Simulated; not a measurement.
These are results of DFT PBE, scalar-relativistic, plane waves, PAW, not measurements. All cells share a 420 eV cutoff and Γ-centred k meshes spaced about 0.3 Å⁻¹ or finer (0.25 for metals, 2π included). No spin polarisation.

Relaxed forms of InP:

Cell 1.

```
CELL_PARAMETERS angstrom
0.00000 2.98003 2.98003
2.98003 0.00000 2.98003
2.98003 2.98003 0.00000
ATOMIC_POSITIONS crystal
In 0.00000 0.00000 0.00000
P 0.75000 0.75000 0.75000
```

Cell 2.

```
CELL_PARAMETERS angstrom
4.91314 -1.59757 0.00000
4.91314 1.59757 0.00000
-2.46286 0.00000 6.27692
ATOMIC_POSITIONS crystal
In 0.09302 0.09302 0.34953
In 0.90698 0.90698 0.65047
P 0.17491 0.17491 0.99817
P 0.82509 0.82509 0.00183
```

**Question.** How do gap and energy differ between these forms?

**Answer.** Gaps on the mesh: 0.44 eV for cell 1, none for cell 2. Lowest in energy is cell 1; cell 2 lies 240 meV/atom higher. The lowest form also has the widest gap. Counting P atoms around In (those within 1.25 times the shortest such distance or 1.15 times the sum of covalent radii): cell 1 (zinc blende type, F-43m, 26.5 Å³/atom) has In 4; cell 2 (C2/m, 24.6 Å³/atom) has In 2 and P–P chains (shortest 2.17 Å).

Gaps are read on each cell's k mesh and can be smaller between its points; Kohn–Sham gaps at this level usually fall short of measured ones, and a small gap can close altogether. With atoms moved at random, cell 2 came back. Cell 1 had no clear such test and can be a saddle point. Some structure types and database cells were kept out of the candidates from the start, so a known form may be missing.

Wall-clock times, where recorded: PBE cell relaxation (2 runs, 2 to 4 atoms), 8.4 s to 3.2 min each on one thread; PBE phonon run, 8.1 min on 3 threads. They ran on Arm Neoverse V1. Launch command of the longest: `dft run input.yaml --threads 3 --pin off --max-ram 7680MiB --backend cpu --events-out ev --progress --plain --runs-dir out`. Each time covers all that its run computed. The hosts were shared, so the times are rough. The program was a development build.
